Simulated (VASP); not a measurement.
## ZnCdSeS: single point with PBE

The system is ZnCdSeS.

```
Cd Se Zn S
1.0
     4.10752    0.00000    0.00000
    -2.05376    3.55722    0.00000
     0.00000    0.00000    6.82765
Cd Se Zn S
1 1 1 1
Direct
  0.00000 0.00000 0.51697
  0.33333 0.66667 0.35357
  0.33333 0.66667 0.98950
  0.00000 0.00000 0.89196
```

The cell comes from a database or a generator and needn't be the stable form of this composition.

- Program: VASP 6.6.1
- Task: single point
- Functional: PBE
- Potentials or basis: VASP PAW PBE potentials, release 64 (Cd, Se, Zn, S)
- Cutoff: 500 eV
- k mesh: 8 × 8 × 4
- Occupations: gaussian, width 0.1 eV
- Spin: no spin polarisation

```
Pressure               : -0.2 GPa
Largest force          : 0.035 eV/Å
Band gap on the k mesh : 0.58 eV, direct
```

Forces in eV/Å, atoms in the order of the input:
```
Cd   0.000  0.000  0.005
Se   0.000  0.000 -0.035
Zn   0.000  0.000  0.031
S    0.000  0.000 -0.001
```

Stress tensor (GPa, compression positive):
```
-0.25  0.00  0.00
 0.00 -0.25  0.00
 0.00  0.00 -0.11
```

Levels at points of the mesh, in eV from the valence-band top:
| k point | band 14 | band 15 | band 16 | band 17 | band 18 | band 19 | band 20 | band 21 | band 22 |
| --- | --- | --- | --- | --- | --- | --- | --- | --- | --- |
| (0.00, 0.00, 0.00) | -1.39 | -1.39 | -0.56 | 0.00 | 0.00 | 0.58 | 2.45 | 5.66 | 5.77 |
| (0.50, 0.00, 0.00) | -3.82 | -3.10 | -2.38 | -1.77 | -0.80 | 2.80 | 3.43 | 4.55 | 6.15 |
| (0.00, 0.00, 0.50) | -3.10 | -1.29 | -1.29 | -0.14 | -0.14 | 1.85 | 2.95 | 5.00 | 5.80 |
| (0.50, 0.00, 0.50) | -4.27 | -2.17 | -1.84 | -1.68 | -1.09 | 2.56 | 2.89 | 4.21 | 5.23 |

It took 99 s on 1 thread of Intel(R) Xeon(R) Platinum 8375C CPU @ 2.90GHz (Ice Lake), with other jobs on the host, peak memory 0.25 GiB.

A hybrid or GW would open this gap; PBE tends to underestimate it.
